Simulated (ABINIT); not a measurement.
Input of an ABINIT 10.8.3 (patched build) run:

File run.abi:

```
# Pseudopotentials
pp_dirpath "./"
pseudos "O.GGA_PBE-JTH.xml, Li.GGA_PBE-JTH.xml"

# Structure
structure "poscar:POSCAR"
natom 2

# Plane-wave basis
ecut 23.0
pawecutdg 45.0
pawxcdev 0

# k points
kptopt 1
ngkpt 10 10 12
nshiftk 1
shiftk 0.0 0.0 0.0

# Exchange and correlation
ixc 11

# Bands and occupations
nband 9
occopt 3
tsmear 0.00183747

# SCF cycle
nstep 100
tolvrs 1.0e-9

# Output
iomode 3
prtwf 0
prteig 0
prtebands 0
enunit 2
prtden 1
prtvha 1
prtvclmb 1
prtpot 1
```

Contents of POSCAR:

```
LiO
1.0
    2.6716060000      0.0000000000      0.0000000000
    0.0000000000      2.6716060000      0.0000000000
    0.0000000000      0.0000000000      2.1318820000
O Li
1 1
Direct
    0.5000000000      0.5000000000      0.5000000000  O
    0.0000000000      0.0000000000      0.0000000000  Li
```

Potentials or basis: JTH PAW PBE v2.0.

Command:

```sh
$ abinit run.abi > log 2>&1
```

Q: What does it give for the pressure?

A: -1.8 GPa.

Q: Estimate the band gap on the k mesh.

A: None (metal or under the smearing width).

Stress tensor (GPa, compression positive):
```
 0.00  0.00  0.00
 0.00  0.00  0.00
 0.00  0.00 -5.48
```

Caveat: an odd number of electrons without spin polarisation forces a metal; a magnetic or distorted state may lie lower.

The PBE single point behind this (2 atoms in its input) needed 12 s of wall time on one thread of Intel Xeon Platinum 8488C (Sapphire Rapids). The host was shared with other jobs.
